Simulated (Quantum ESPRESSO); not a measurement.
# SiO2 (P3_121) in Quantum ESPRESSO: reference runs

How does SiO2 come out in PBE? The cell is run as given and disturbed.

Program: Quantum ESPRESSO 7.5. These are calculated values, not measurements. Logs are shortened: lines on timing, memory, paths and dates and some standing lists are left out, and cuts for length are marked.

## (1) The structure

It takes space group P3_121 (No. 152, trigonal). The conventional cell has a = 4.915 Å, b = 4.915 Å, c = 5.431 Å, α = 90.00°, β = 90.00°, γ = 120.00°. Around Si (site symmetry 2) lie 4 O at 1.61 to 1.62 Å. O (site symmetry 1) has 2 Si at 1.61 to 1.62 Å as nearest neighbours.

The cell comes from a database or a generator and needn't be the stable form of this composition.

## (2) Single point, PBE

pw.in

```
&CONTROL
  calculation = 'scf'
  prefix = 'pwscf'
  outdir = './tmp'
  pseudo_dir = './pseudo'
  tprnfor = .true.
  tstress = .true.
  disk_io = 'low'
/
&SYSTEM
  ibrav = 0
  celldm(1) = 8
  nat = 9
  ntyp = 2
  ecutwfc = 55
  ecutrho = 440
  nbnd = 33
  occupations = 'smearing'
  smearing = 'fd'
  degauss = 0.00367493
/
&ELECTRONS
  conv_thr = 1.8d-09
  electron_maxstep = 120
  mixing_beta = 0.5
/
ATOMIC_SPECIES
Si    28.0850 Si.pbe-n-rrkjus_psl.1.0.0.UPF
O     15.9990 O.pbe-n-kjpaw_psl.0.1.UPF
CELL_PARAMETERS alat
  1.1609924982203   0.0000000000000   0.0000000000000
 -0.5804962491219   1.0054489970705   0.0000000000000
  0.0000000000000   0.0000000000000   1.2829589568710
ATOMIC_POSITIONS crystal
Si     0.4689114100    0.0000000000    0.3333333333
Si     0.0000000000    0.4689114100    0.6666666667
Si     0.5310885900    0.5310885900    0.0000000000
O      0.8558288200    0.5866057100    0.8817756867
O      0.7307768900    0.1441711800    0.5484423533
O      0.4133942900    0.2692231100    0.2151090200
O      0.1441711800    0.7307768900    0.4515576467
O      0.5866057100    0.8558288200    0.1182243133
O      0.2692231100    0.4133942900    0.7848909800
K_POINTS automatic
6 6 5 0 0 0
```

pp_density.in

```
&INPUTPP
  prefix = 'pwscf'
  outdir = './tmp'
  filplot = 'density.dat'
  plot_num = 0
/
&PLOT
  nfile = 1
  filepp(1) = 'density.dat'
  iflag = 3
  output_format = 6
  fileout = 'density.cube'
/
```

pp_potential.in

```
&INPUTPP
  prefix = 'pwscf'
  outdir = './tmp'
  filplot = 'potential.dat'
  plot_num = 11
/
&PLOT
  nfile = 1
  filepp(1) = 'potential.dat'
  iflag = 3
  output_format = 6
  fileout = 'potential.cube'
/
```

Potentials or basis: SSSP 1.3 efficiency PBE.

Command:

```
OMP_NUM_THREADS=1 pw.x -in pw.in > pw.out
OMP_NUM_THREADS=1 pp.x -in pp_density.in > pp_density.out
OMP_NUM_THREADS=1 pp.x -in pp_potential.in > pp_potential.out
```

pw.out:

```text
This program is part of the open-source Quantum ESPRESSO suite
     for quantum simulation of materials; please cite
         "P. Giannozzi et al., J. Phys.:Condens. Matter 21 395502 (2009);
         "P. Giannozzi et al., J. Phys.:Condens. Matter 29 465901 (2017);
         "P. Giannozzi et al., J. Chem. Phys. 152 154105 (2020);
     in publications or presentations arising from this work. More details at

     file O.pbe-n-kjpaw_psl.0.1.UPF: wavefunction(s)  2P renormalized
     Message from routine setup:
     using ibrav=0 with symmetry is DISCOURAGED, use correct ibrav instead

     G-vector sticks info
     --------------------
     sticks:   dense  smooth     PW     G-vecs:    dense   smooth      PW
     Sum        2611    1285    379               119403    42085    6487

     Using Slab Decomposition

     bravais-lattice index     =            0
     lattice parameter (alat)  =       8.0000  a.u.
     unit-cell volume          =     766.7825 (a.u.)^3
     number of atoms/cell      =            9
     number of atomic types    =            2
     number of electrons       =        48.00
     number of Kohn-Sham states=           33
     kinetic-energy cutoff     =      55.0000  Ry
     charge density cutoff     =     440.0000  Ry
     scf convergence threshold =      1.8E-09
     mixing beta               =       0.5000
     number of iterations used =            8  plain     mixing
     Exchange-correlation= SLA  PW   PBX  PBC
                           (   1   4   3   4   0   0   0)

     celldm(1)=   8.000000  celldm(2)=   0.000000  celldm(3)=   0.000000
     celldm(4)=   0.000000  celldm(5)=   0.000000  celldm(6)=   0.000000

     crystal axes: (cart. coord. in units of alat)
               a(1) = (   1.160992   0.000000   0.000000 )
               a(2) = (  -0.580496   1.005449   0.000000 )
               a(3) = (   0.000000   0.000000   1.282959 )

     reciprocal axes: (cart. coord. in units 2 pi/alat)
               b(1) = (  0.861332  0.497290 -0.000000 )
               b(2) = (  0.000000  0.994581  0.000000 )
               b(3) = (  0.000000 -0.000000  0.779448 )

     PseudoPot. # 1 for Si read from file:
     Si.pbe-n-rrkjus_psl.1.0.0.UPF
     Pseudo is Ultrasoft + core correction, Zval =  4.0
     Generated using "atomic" code by A. Dal Corso  v.5.1
     Using radial grid of 1141 points,  6 beta functions with:
                l(1) =   0
                l(2) =   0
                l(3) =   1
                l(4) =   1
                l(5) =   2
                l(6) =   2
     Q(r) pseudized with 0 coefficients

     PseudoPot. # 2 for O  read from file:
     O.pbe-n-kjpaw_psl.0.1.UPF
     Pseudo is Projector augmented-wave + core cor, Zval =  6.0
     Generated using "atomic" code by A. Dal Corso  v.5.0.99 svn rev. 10869
     Shape of augmentation charge: BESSEL
     Using radial grid of 1095 points,  4 beta functions with:
                l(1) =   0
                l(2) =   0
                l(3) =   1
                l(4) =   1
     Q(r) pseudized with 0 coefficients

     atomic species   valence    mass     pseudopotential
     Si                4.00    28.08500     Si( 1.00)
     O                 6.00    15.99900     O ( 1.00)

      6 Sym. Ops. (no inversion) found ( 4 have fractional translation)

   Cartesian axes

     site n.     atom                  positions (alat units)
         1        Si     tau(   1) = (   0.5444026   0.0000000   0.4276530  )
         2        Si     tau(   2) = (  -0.2722013   0.4714665   0.8553060  )
         3        Si     tau(   3) = (   0.3082949   0.5339825   0.0000000  )
         4        O      tau(   4) = (   0.6530884   0.5898021   1.1312820  )
         5        O      tau(   5) = (   0.7647357   0.1449568   0.7036290  )
         6        O      tau(   6) = (   0.3236647   0.2706901   0.2759760  )
         7        O      tau(   7) = (  -0.2568316   0.7347589   0.5793299  )
         8        O      tau(   8) = (   0.1842394   0.8604922   0.1516769  )
         9        O      tau(   9) = (   0.0725922   0.4156469   1.0069829  )

     number of k points=    27  Fermi-Dirac smearing, width (Ry)=  0.0037
                       cart. coord. in units 2pi/alat
        k(    1) = (   0.0000000   0.0000000   0.0000000), wk =   0.0111111
        k(    2) = (   0.0000000   0.0000000   0.1558896), wk =   0.0222222
        k(    3) = (   0.0000000   0.0000000   0.3117793), wk =   0.0222222
        k(    4) = (   0.0000000   0.1657634   0.0000000), wk =   0.0666667
        k(    5) = (   0.0000000   0.1657634   0.1558896), wk =   0.0666667
        k(    6) = (   0.0000000   0.1657634   0.3117793), wk =   0.0666667
[... 19 lines left out ...]
        k(   26) = (  -0.1435553   0.4144086  -0.1558896), wk =   0.1333333
        k(   27) = (  -0.1435553   0.4144086  -0.3117793), wk =   0.1333333

     Dense  grid:   119403 G-vectors     FFT dimensions: (  64,  64,  72)

     Smooth grid:    42085 G-vectors     FFT dimensions: (  45,  45,  54)

     Initial potential from superposition of free atoms

     starting charge      47.9983, renormalised to      48.0000
     Starting wfcs are   36 randomized atomic wfcs

     Self-consistent Calculation

     iteration #  1     ecut=    55.00 Ry     beta= 0.50
     Davidson diagonalization with overlap
     ethr =  1.00E-02,  avg # of iterations =  3.2

     total energy              =    -284.50262710 Ry
     estimated scf accuracy    <       2.28589176 Ry
[... 26 lines left out ...]
     total energy              =    -285.22427758 Ry
     estimated scf accuracy    <       0.00124295 Ry

     iteration #  6     ecut=    55.00 Ry     beta= 0.50
     Davidson diagonalization with overlap
     c_bands:  1 eigenvalues not converged
     ethr =  2.59E-06,  avg # of iterations =  9.4

     total energy              =    -285.22470245 Ry
     estimated scf accuracy    <       0.00002792 Ry

     iteration #  7     ecut=    55.00 Ry     beta= 0.50
     Davidson diagonalization with overlap
     ethr =  5.82E-08,  avg # of iterations =  2.3
[... 25 lines left out ...]
     iteration # 11     ecut=    55.00 Ry     beta= 0.50
     Davidson diagonalization with overlap
     ethr =  1.10E-11,  avg # of iterations =  2.9

     End of self-consistent calculation

          k = 0.0000 0.0000 0.0000 (  5257 PWs)   bands (ev):

   -16.8947 -15.3862 -15.3862 -14.7366 -14.7081 -14.7081  -5.7095  -5.7095
    -2.9055  -2.8618  -2.6939  -2.6939  -0.4240  -0.4240  -0.1704   0.0627
     1.0300   1.0300   1.0559   1.5008   1.5008   1.8104   2.1977   2.1977
     8.4559  11.7720  11.7720  12.2411  12.2411  13.4376  14.1290  14.6899
    15.0913
[... 59 lines left out ...]
   -16.4035 -16.0696 -15.1981 -14.8079 -14.7596 -14.7207  -6.0655  -4.4752
    -3.7745  -2.8399  -2.5935  -2.3614  -0.6679  -0.4881   0.0728   0.2551
     0.5081   0.9461   1.0765   1.2886   1.5333   1.8647   2.0782   2.3020
    10.8231  11.3841  11.9619  12.1603  12.8897  13.0570  13.2331  13.9616
    14.2130

          k = 0.0000-0.4973 0.0000 (  5252 PWs)   bands (ev):

   -16.4077 -15.9343 -15.3304 -14.8099 -14.7707 -14.7384  -5.8518  -4.8448
    -3.3542  -2.8922  -2.8807  -2.0776  -0.5674  -0.3967  -0.1641   0.2351
     0.4259   0.7612   0.8591   1.4058   1.4848   1.7330   2.2317   2.4648
    10.7212  11.4604  12.1445  12.1842  13.0283  13.0859  13.7224  13.8110
    14.3882

          k = 0.0000-0.4973 0.1559 (  5272 PWs)   bands (ev):

   -16.3858 -15.9232 -15.3742 -14.8082 -14.7767 -14.7326  -5.8026  -4.8062
    -3.5832  -2.8867  -2.6515  -2.2010  -0.6132  -0.5121  -0.0360   0.1763
     0.6058   0.7074   1.0094   1.3469   1.5602   1.7595   2.1184   2.4104
    10.9026  11.5131  12.0223  12.4636  12.9400  13.0352  13.4763  13.6978
    14.2331

          k = 0.0000-0.4973 0.3118 (  5302 PWs)   bands (ev):

   -16.3472 -15.9045 -15.4453 -14.8263 -14.7634 -14.7293  -5.7165  -4.7416
    -3.8252  -2.8085  -2.4596  -2.4267  -0.6757  -0.6484   0.0757   0.3267
     0.4968   0.9147   1.2065   1.3653   1.5383   1.8109   1.8853   2.3318
    11.2771  11.7036  12.0981  12.4327  12.7983  12.9446  13.1376  13.5683
    14.0296
[... 67 lines left out ...]
   -16.3065 -15.7957 -15.5804 -14.8250 -14.7838 -14.7543  -5.3997  -4.9160
    -4.0167  -2.7147  -2.4729  -2.4504  -0.7468  -0.3065  -0.2833   0.5326
     0.5620   0.5983   1.4342   1.4343   1.6067   1.8318   1.8752   2.0698
    11.4026  12.0670  12.2356  12.5362  12.6708  12.7324  13.4734  13.5849
    14.0878

          k = 0.0000 0.1658-0.1559 (  5272 PWs)   bands (ev):

   -16.7411 -15.8190 -15.0970 -14.7645 -14.7233 -14.7109  -6.2278  -4.9005
    -3.2189  -2.9086  -2.7355  -2.4157  -0.5817  -0.2374  -0.0778   0.2184
     0.5761   1.0182   1.0571   1.1710   1.5873   1.7804   2.1541   2.4489
     9.2181  11.6639  11.9002  11.9851  12.5719  13.2871  13.6068  14.2493
    15.0593

          k = 0.0000 0.1658-0.3118 (  5272 PWs)   bands (ev):

   -16.5330 -16.2043 -14.9010 -14.7698 -14.7311 -14.7033  -6.5454  -4.1857
    -3.5965  -2.9558  -2.8735  -2.2045  -0.4854  -0.2077  -0.0758   0.2909
     0.4711   0.8605   0.9923   1.0905   1.4053   2.0453   2.2236   2.4229
    10.0778  11.1632  11.6923  12.0237  12.5310  13.0023  13.7558  13.8958
    14.6203

          k = 0.0000 0.3315-0.1559 (  5281 PWs)   bands (ev):

   -16.5434 -15.8383 -15.2977 -14.7939 -14.7495 -14.7304  -5.9416  -4.8680
    -3.4479  -2.9058  -2.6234  -2.3013  -0.6385  -0.2667  -0.0984   0.0487
     0.5224   0.9365   1.0791   1.3369   1.4866   1.7892   2.0607   2.4674
    10.1111  11.7250  12.1055  12.4836  12.7169  12.9685  13.1130  14.1240
    14.5341

          k = 0.0000 0.3315-0.3118 (  5293 PWs)   bands (ev):

   -16.4091 -16.0574 -15.2157 -14.8032 -14.7495 -14.7243  -6.0673  -4.4796
    -3.7688  -2.8612  -2.5984  -2.3180  -0.6452  -0.5072   0.1075   0.1727
     0.4496   1.0218   1.1272   1.3108   1.5580   1.7230   2.0445   2.3901
    10.6990  11.6793  11.8999  12.4197  12.5163  13.0149  13.2804  13.7164
    14.1717

          k =-0.1436 0.4144-0.1559 (  5288 PWs)   bands (ev):

   -16.3901 -15.9125 -15.3821 -14.8032 -14.7789 -14.7343  -5.8161  -4.7254
    -3.7206  -2.8665  -2.6124  -2.2003  -0.6208  -0.4036  -0.1694   0.2463
     0.5325   0.7650   1.1024   1.2452   1.4977   1.8672   2.0639   2.4147
    10.7760  11.6890  12.2291  12.4042  12.8148  13.0676  13.1910  13.8343
    14.3263

          k =-0.1436 0.4144-0.3118 (  5290 PWs)   bands (ev):

   -16.3427 -15.9238 -15.4207 -14.8185 -14.7686 -14.7423  -5.7101  -4.7000
    -3.9090  -2.7696  -2.5057  -2.4028  -0.7094  -0.5210  -0.0276   0.3276
     0.5244   0.8411   1.2625   1.4389   1.6017   1.7008   1.9575   2.2476
    11.1553  11.8672  12.1118  12.4851  12.6329  13.0142  13.2440  13.5423
    13.9807

     the Fermi energy is     7.3448 ev

!    total energy              =    -285.22469923 Ry
     estimated scf accuracy    <          1.3E-10 Ry
     smearing contrib. (-TS)   =      -0.00000000 Ry
     internal energy E=F+TS    =    -285.22469923 Ry

     The total energy is F=E-TS. E is the sum of the following terms:
     one-electron contribution =    -102.30061708 Ry
     hartree contribution      =      77.52793563 Ry
     xc contribution           =     -64.45896496 Ry
     ewald contribution        =    -139.01397885 Ry
     one-center paw contrib.   =     -56.97907397 Ry

     convergence has been achieved in  11 iterations

     Forces acting on atoms (cartesian axes, Ry/au):

     atom    1 type  1   force =     0.00064912    0.00000000   -0.00000000
     atom    2 type  1   force =    -0.00032456    0.00056216    0.00000000
     atom    3 type  1   force =    -0.00032456   -0.00056216    0.00000000
     atom    4 type  2   force =     0.00462921    0.00961615    0.00592910
     atom    5 type  2   force =     0.00601323   -0.00881709    0.00592910
     atom    6 type  2   force =    -0.01064244   -0.00079907    0.00592910
     atom    7 type  2   force =    -0.01064244    0.00079907   -0.00592910
     atom    8 type  2   force =     0.00601323    0.00881709   -0.00592910
     atom    9 type  2   force =     0.00462921   -0.00961615   -0.00592910

     Total force =     0.029926     Total SCF correction =     0.000016

     Computing stress (Cartesian axis) and pressure

          total   stress  (Ry/bohr**3)                   (kbar)     P=       59.57
   0.00040905   0.00000000   0.00000000           60.17        0.00        0.00
   0.00000000   0.00040905   0.00000000            0.00       60.17        0.00
   0.00000000   0.00000000   0.00039678            0.00        0.00       58.37

=------------------------------------------------------------------------------=
   JOB DONE.
=------------------------------------------------------------------------------=
```

Wall time 2.4 min (1 thread of Arm Neoverse V1, shared host); peak memory 0.53 GiB.

What came out:

```
Free energy            : -3880.6797 eV
Pressure               : 6.0 GPa
Largest force          : 0.314 eV/Å
Band gap on the k mesh : 5.95 eV, indirect (least direct gap 6.26 eV)
```

Forces in eV/Å, atoms in the order of the input:
```
Si   0.017  0.000  0.000
Si  -0.008  0.014  0.000
Si  -0.008 -0.014  0.000
O    0.119  0.247  0.152
O    0.155 -0.227  0.152
O   -0.274 -0.021  0.152
O   -0.274  0.021 -0.152
O    0.155  0.227 -0.152
O    0.119 -0.247 -0.152
```

Caveat: an odd mesh through Γ misses points on the zone boundary, where band edges often lie.

## (3) Single point, PBE (atoms moved at random, drawn with an rms of 0.05 Å)

pw.in

```
&CONTROL
  calculation = 'scf'
  prefix = 'pwscf'
  outdir = './tmp'
  pseudo_dir = './pseudo'
  tprnfor = .true.
  tstress = .true.
  disk_io = 'nowf'
/
&SYSTEM
  ibrav = 0
  nat = 9
  ntyp = 2
  ecutwfc = 55
  ecutrho = 440
  nbnd = 33
  occupations = 'smearing'
  smearing = 'fd'
  degauss = 0.00367493
/
&ELECTRONS
  conv_thr = 1.8d-09
  electron_maxstep = 120
  mixing_beta = 0.5
/
ATOMIC_SPECIES
Si    28.0850 Si.pbe-n-rrkjus_psl.1.0.0.UPF
O     15.9990 O.pbe-n-kjpaw_psl.0.1.UPF
CELL_PARAMETERS angstrom
   4.9149661767    0.0000000000    0.0000000000
  -2.4574830884    4.2564855678    0.0000000000
   0.0000000000    0.0000000000    5.4313011400
ATOMIC_POSITIONS crystal
Si     0.4725800000    0.0054010000    0.3325490000
Si    -0.0016270000    0.4710350000    0.6643020000
Si     0.5277870000    0.5368860000    0.0027550000
O      0.8575330000    0.6065630000    0.8853780000
O      0.7306570000    0.1464890000    0.5470290000
O      0.4025930000    0.2642810000    0.2150790000
O      0.1497310000    0.7230090000    0.4449390000
O      0.5837540000    0.8527640000    0.1207260000
O      0.2653420000    0.4047100000    0.7864300000
K_POINTS automatic
6 6 5 0 0 0
```

Potentials or basis: SSSP 1.3 efficiency PBE.

Command:

```
OMP_NUM_THREADS=1 pw.x -in pw.in > pw.out
```

It took 6.5 min on 1 thread of Arm Neoverse V1, shared host; peak memory 0.69 GiB.

Results (log left out):

```yaml
Free_energy: -3880.5480 eV
Pressure: 5.4 GPa
Largest_force: 2.002 eV/Å
Band_gap_on_the_k_mesh: 5.84 eV, indirect (least direct gap 6.14 eV)
```

Forces in eV/Å, atoms in the order of the input:
```
Si  -0.562 -0.426 -0.160
Si   0.035  0.503  1.542
Si   0.443 -1.551 -0.427
O    1.470 -0.565 -1.235
O    0.195 -0.117  0.488
O   -0.077  0.407 -0.109
O   -0.447  0.181  0.034
O   -0.241  1.458  0.228
O   -0.817  0.111 -0.362
```

Stress tensor (GPa, compression positive):
```
4.17 0.53 0.81
0.53 7.50 0.83
0.81 0.83 4.47
```

Levels at points of the mesh, in eV from the valence-band top:
| k point | band 20 | band 21 | band 22 | band 23 | band 24 | band 25 | band 26 | band 27 | band 28 | band 29 |
| --- | --- | --- | --- | --- | --- | --- | --- | --- | --- | --- |
| (0.00, 0.00, 0.00) | -1.07 | -1.04 | -0.75 | -0.40 | -0.31 | 5.84 | 9.05 | 9.25 | 9.58 | 9.79 |
| (0.00, -0.50, 0.00) | -1.19 | -0.99 | -0.75 | -0.39 | 0.00 | 7.99 | 8.84 | 9.45 | 9.60 | 10.26 |
| (0.50, -0.50, 0.00) | -1.14 | -1.03 | -0.81 | -0.24 | -0.14 | 8.09 | 8.90 | 9.54 | 9.59 | 10.22 |
| (-0.50, 0.00, 0.00) | -1.13 | -1.04 | -0.81 | -0.29 | -0.10 | 8.08 | 8.73 | 9.46 | 9.51 | 10.49 |

Caveat: an odd mesh through Γ misses points on the zone boundary, where band edges often lie.
